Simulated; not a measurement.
**NiH2O2 (P-3m1): a single-point run**

The task is a single-point run on NiH2O2 (P-3m1). The structure is shown as the input types it.

Program: an electronic-structure code. Level of theory: DFT PBE+U, scalar-relativistic, plane waves, PAW. These are calculated values, not measurements.

3 further runs of the same task are left out: 3 set aside as unsound or not needed. Runs told in other sessions of the task aren't counted.

## (1) Starting point

It takes space group P-3m1 (No. 164, trigonal). Conventional cell: a = 3.162 Å, b = 3.162 Å, c = 4.504 Å, α = 90.00°, β = 90.00°, γ = 120.00°. Ni (site symmetry -3m) has 6 O at 2.09 Å in its first shell of neighbours. H (site symmetry 3m) has 1 O at 0.97 Å in its first shell of neighbours. O (site symmetry 3m) has 1 H at 0.97 Å in its first shell of neighbours.

Coordinates:

```
CELL_PARAMETERS angstrom
3.16209 0.00000 0.00000
-1.58104 2.73845 0.00000
0.00000 0.00000 4.50378
ATOMIC_POSITIONS crystal
Ni 0.00000 0.00000 0.00000
H 0.33333 0.66667 0.44245
H 0.66667 0.33333 0.55755
O 0.33333 0.66667 0.22687
O 0.66667 0.33333 0.77313
```

## (2) The calculation

input.yaml reads:

```yaml
crystal:
  lattice:
    - [3.162085294385, 7.975750861896e-11, -8.257374592046e-33]
    - [-1.581042647261, 2.73844619383, -5.894502442153e-34]
    - [-1.216370028849e-32, -8.025344595579e-33, 4.503776101939]
  atoms:
    - { symbol: Ni, position: [-5.907884285174e-34, -7.082660694228e-35, 1.694802005425e-19], spin: 2.0 }
    - { symbol: H, position: [0.3333333333333, 0.6666666666667, 0.4424462206657] }
    - { symbol: H, position: [0.6666666666667, 0.3333333333333, 0.5575537793343] }
    - { symbol: O, position: [0.3333333333333, 0.6666666666667, 0.2268731197558] }
    - { symbol: O, position: [0.6666666666667, 0.3333333333333, 0.7731268802442] }
basis:
  ecutwfc: 420
  ecutrho_ratio: 4
kpoints:
  mp_grid: { grid: [8, 8, 6] }
hamiltonian:
  xc: pbe
  hubbard: { sites: [{ species: Ni, l: d, u_eff: 6.2 }] }
scf:
  occupations: { method: gaussian, width: 0.05 }
  max_iter: 3
output:
  forces: true
  stress: true
magnetization:
  spin_polarized: true
```

The run is started by

```
$ dft run input.yaml --threads 4 --pin off --max-ram 8192MiB --backend cpu --events-out ev --progress --plain --runs-dir out
```

What happens when this is run?

No self-consistency after 3 cycles. The density residual dr2 fell from 63.2 to 0.624 eV (threshold 1.0e-7) and was still falling. The test that failed last is that of the onsite residual, at 1.89. Nothing that it prints is a result.

The suspect setting: scf.max_iter is 3. The cap on SCF cycles is too low for this system: the loop was cut off before the input and output densities agreed.

The cure: drop the low cap on iterations.

Of two timed runs behind this (inputs of 5 atoms; 1 unconverged or failed), the shorter lasted 1 s of wall time and the longer 13 s, on 4 threads of Arm Neoverse V2. The hosts were shared, and the program was a development build.
